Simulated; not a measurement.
**A failed SCF run of Pt**

Pt is taken as a measured crystal structure (space group Fm-3m), 1 atom in the cell. Source: COD entry 1011107; the sample's temperature and pressure aren't taken into account, and it need not be the stable phase.

Theory: DFT, r2SCAN, PAW, plane waves, scalar-relativistic (development build ahead of 0.2.0).

```yaml
crystal:
  lattice:
    - [0.0, 1.9555, 1.9555]
    - [1.9555, 0.0, 1.9555]
    - [1.9555, 1.9555, 0.0]
  atoms:
    - { symbol: Pt, position: [0.0, 0.0, 0.0] }
hamiltonian:
  xc: r2scan
  pseudopotentials: { kind: paw }
basis:
  ecutwfc: 500
kpoints:
  mp_grid: { grid: [12, 12, 12] }
scf:
  occupations: { method: fermi_dirac, width: 0.1 }
  lower_state_search: "off"
  algorithm: density_mixing
  max_iter: 80
  mixing: { algorithm: anderson, ndim: 1, beta: 0.05, preconditioner: none }
output:
  forces: true
  stress: true
```

The starting density is a sum of atomic densities corrected by a trained network, so it is already close to self-consistency.

Launched as:
```sh
dft run input.yaml --threads 2 --pin off --max-ram 5120MiB --backend cpu --events-out ev --progress --plain --runs-dir out
```

It took 7.5 s on 2 threads of Arm Neoverse V1 (shared host), peak memory 0.28 GiB.

```csv
iteration,Harris–Foulkes energy + 12537 (eV),largest residual (eV)
1,0.1931,2.37e-02
2,0.1862,1.83e-02
3,0.1869,1.48e-02
4,0.1875,1.21e-02
5,0.1880,9.84e-03
6,0.1883,8.05e-03
8,0.1888,5.44e-03
15,0.1893,1.54e-03
23,0.1893,4.51e-04
30,0.1893,1.80e-04
37,0.1892,7.81e-05
44,0.1892,3.55e-05
51,0.1892,1.66e-05
58,0.1892,7.82e-06
66,0.1892,3.35e-06
73,0.1892,1.61e-06
76,0.1892,1.18e-06
77,0.1892,1.06e-06
78,0.1892,9.57e-07
79,0.1892,8.63e-07
80,0.1892,7.78e-07
```

The run ends with: did not converge after 80 iterations: dr2 = 7.78e-7 (threshold 1.00e-7), under the density mixer `anderson` [...]

What is going wrong, and which changes make it converge?

The residual is still falling at the end, but too slowly: by 4.5 decades in 80 iterations (from 2.4e-02 to 7.8e-07 eV); the run has run out of iterations. The setting at fault is “linear mixing, β 0.05, no preconditioner”: with the default settings (MSR1 mixing, preconditioner none) the same cell converges in 6 iterations, with no gap on the k-mesh. With simple mixing and a small β each step removes only a small part of the error. Changes that cure it: mixing history raised to 8 (9 iterations); β raised to 0.5 (9 iterations). No help: Kerker preconditioner added (still too slow, last residual 2e-05 eV).
